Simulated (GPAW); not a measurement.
Wanted: an ASE script for a GPAW 26.7.0 run.

```yaml
Task: relaxation of cell and atoms
Functional: PBEsol
Potentials_or_basis: PAW data sets generated in the run's folder for this functional
Cutoff: 600 eV
Basis: pw
k_mesh: 10 × 10 × 10
Occupations: fermi-dirac, width 0.05 eV
Spin: no spin polarisation
Target_pressure: 5 GPa
Maxiter: 150
Optimizer: BFGS
Fmax: 0.02 eV/Å
Max_steps: 60
Target_pressure: 5 GPa
Convergence: density=1e-05 forces=0.0001
```

Crystal: Hf.

```xyz
1
Lattice="0.0000 2.2200 2.2200 2.2200 0.0000 2.2200 2.2200 2.2200 0.0000" Properties=species:S:1:pos:R:3 pbc="T T T"
Hf    0.0000    0.0000    0.0000
```

This isn't the form of Hf at room conditions, which is hcp.

The input as run:

run.py

```python
from ase import Atoms
from ase.filters import FrechetCellFilter
from ase.io import write
from ase.optimize import BFGS
from ase.units import GPa
from gpaw import GPAW, PW, setup_paths

setup_paths.insert(0, '.')

atoms = Atoms(['Hf'],
              cell=[[0.0, 2.22, 2.22],
                    [2.22, 0.0, 2.22],
                    [2.22, 2.22, 0.0]],
              scaled_positions=[[0.0, 0.0, 0.0]],
              pbc=True)

calc = GPAW(mode=PW(600),
            xc='PBEsol',
            kpts={'size': (10, 10, 10), 'gamma': True},
            occupations={'name': 'fermi-dirac', 'width': 0.05},
            nbands=14,
            convergence={'density': 1e-05, 'forces': 0.0001},
            maxiter=150,
            txt='gpaw.txt')
atoms.calc = calc
opt = BFGS(FrechetCellFilter(atoms, scalar_pressure=5 * GPa), trajectory='relax.traj', logfile='-')
done = opt.run(fmax=0.02, steps=60)
calc.write('gs.gpw')
write('result.traj', atoms)
print('Converged:', done)
print('Cell:', atoms.cell.cellpar().round(4))
print('Volume:', round(atoms.get_volume(), 4))
print(atoms.get_scaled_positions().round(5))
```

Potentials or basis: PAW data sets generated in the run's folder for this functional, pw.

Launch:

```sh
$ gpaw-setup -f PBEsol Hf
$ OMP_NUM_THREADS=1 python run.py
```

Results of the run:

```yaml
Relaxed_volume: 20.75 Å³/atom
Relaxed_cell: a = 3.085 Å, b = 3.085 Å, c = 3.085 Å, α = 60.00°, β = 60.00°, γ = 60.00°
Space_group_after_relaxing_to_0.05_Å: Fm-3m (No. 225)
Energy_change_on_relaxing_the_enthalpy_is_what_falls: +12.3 meV/atom
Ionic_steps: 3
Pressure_after_relaxing: 5.1 GPa
Band_gap_on_the_k_mesh: none (metal or under the smearing width)
```

Caveat: the real-space grid changes only in steps as the cell moves.

It took 61 s on 1 thread of Intel(R) Xeon(R) Platinum 8175M CPU @ 2.50GHz (Skylake/Cascade Lake), on a shared host, peak memory 0.15 GiB.
